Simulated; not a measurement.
# Does relaxation matter for the field gradients of GaAsO₄?

Start: a refined structure from the COD, taken as it stands.

```cif
data_GaAsO4
_symmetry_space_group_name_H-M 'P3_121'
_symmetry_Int_Tables_number 152
_cell_length_a 5.0400
_cell_length_b 5.0400
_cell_length_c 11.4080
_cell_angle_alpha 90.000
_cell_angle_beta 90.000
_cell_angle_gamma 120.000
loop_
_atom_site_label
_atom_site_type_symbol
_atom_site_symmetry_multiplicity
_atom_site_Wyckoff_symbol
_atom_site_fract_x
_atom_site_fract_y
_atom_site_fract_z
Ga Ga 3 a 0.4542 0.0000 0.3333
As As 3 b 0.4539 0.0000 0.8333
O7 O 6 c 0.4010 0.3120 0.3851
O13 O 6 c 0.4020 0.2890 0.8736
```

One atom of each set is listed.

The numbers come from a DFT calculation (PBE, plane waves and PAW, scalar-relativistic, 420 eV cutoff, Γ-centred 5×5×2 k-points, Fermi–Dirac smearing 0.02 eV).

The largest force at the start is 1.1 eV/Å. Relaxing the ions at fixed cell moves them by 0.079 Å at most (atom 12, O) and 0.066 Å rms.

| site | moved (Å) | first shell before | first shell after | V_zz before (10²¹ V/m²) | η before |
| --- | --- | --- | --- | --- | --- |
| Ga | 0.026 | 4 O at 1.82–1.83 Å | 4 O at 1.85–1.86 Å | 2.14 | 0.64 |
| As | 0.027 | 4 O at 1.67 Å | 4 O at 1.70–1.71 Å | 1.06 | 0.43 |
| O7 | 0.079 | 1 As at 1.67 Å, 1 Ga at 1.82 Å, angle 132° | 1 As at 1.71 Å, 1 Ga at 1.85 Å, angle 128° | 13.66 | 0.45 |
| O13 | 0.077 | 1 As at 1.67 Å, 1 Ga at 1.83 Å, angle 131° | 1 As at 1.70 Å, 1 Ga at 1.86 Å, angle 127° | 13.75 | 0.40 |

(1) What are V_zz and η after the relaxation?

Answers

(1) 

```csv
site,V_zz after,η after,change of V_zz
Ga,-1.62,0.88,–
As,-0.65,0.68,–
O7,13.93,0.56,+0.27
O13,14.08,0.48,+0.33
```

The largest change of V_zz along a kept axis is on O13, from 13.75 to 14.08. The whole tensor moves most on O7, by 1.48 along its most changed direction. In per cent, |V_zz| changes by +2 on O (all sites that start above 0.5, bar those whose gradient vanishes or changes sign or whose main axis turns by over 40°). On Ga, As the largest principal value lies along another axis in the second run, so the two V_zz can't be compared directly.

Cost: of two timed runs behind this (inputs of 18 atoms), the shorter took 19 s of wall time and the longer 57 s, on one thread of Intel Xeon 6975P-C (Granite Rapids). Launch command: `dft run input.yaml --threads 1 --pin off --max-ram 2560MiB --backend cpu --events-out ev --progress --plain --runs-dir out`. The hosts were shared with other jobs. The program was a development build.
